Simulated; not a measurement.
Ti under changes of volume

One of the cells (16.731 Å³/atom); the others are scaled copies at fixed shape and fractional positions:

```
Ti
1.0
     0.00000    2.03000    2.03000
     2.03000    0.00000    2.03000
     2.03000    2.03000    0.00000
Ti
1
Direct
  0.00000 0.00000 0.00000
```

This isn't the form of Ti at room conditions, which is hcp.

- Program: an electronic-structure code
- Functional: r2SCAN
- Potentials or basis: all-electron LAPW, scalar-relativistic
- Cutoff: 225 eV (chosen from the basis error)
- Basis error allowed: 0.001 eV/atom
- k mesh: 11 × 11 × 11
- Occupations: fermi-dirac, width 0.05 eV
- Spin: no spin polarisation

```tsv
volume (Å³/atom)	energy over the lowest point (meV/atom)	pressure (GPa)
15.727	58.39	12.6
16.062	35.75	9.6
16.396	19.01	6.8
16.731	?	?
17.065	1.51	1.9
17.400	0.00	-0.3
17.735	2.86	-2.3
```

Question: What does the run at 16.731 Å³/atom give?

Answer: Energy over the lowest point 7.73 meV/atom; pressure 4.3 GPa.

Worked out: A Birch-Murnaghan fit of order 3 (a polynomial in V^(-2/3)) to the other rows has its minimum at 17.34 Å³/atom with B0 = V·E''(V) = 110 GPa and B' = 2.9. It gives 7.72 meV/atom at 16.731 Å³/atom, against the run's 7.73, and -dE/dV = 4.2 GPa, against 4.3.

Energies are extrapolated to zero smearing.

Run times: 7 timed runs behind this (r2SCAN single point) took 3.1 to 3.4 s of wall time each (median 3.3 s), on one thread of AMD EPYC 7R13 (Zen 3). Launch command: `dft run input.yaml --threads 1 --pin off --max-ram 3072MiB --backend cpu --events-out ev --progress --plain --runs-dir out`. The hosts were shared with other jobs. The program was a development build.
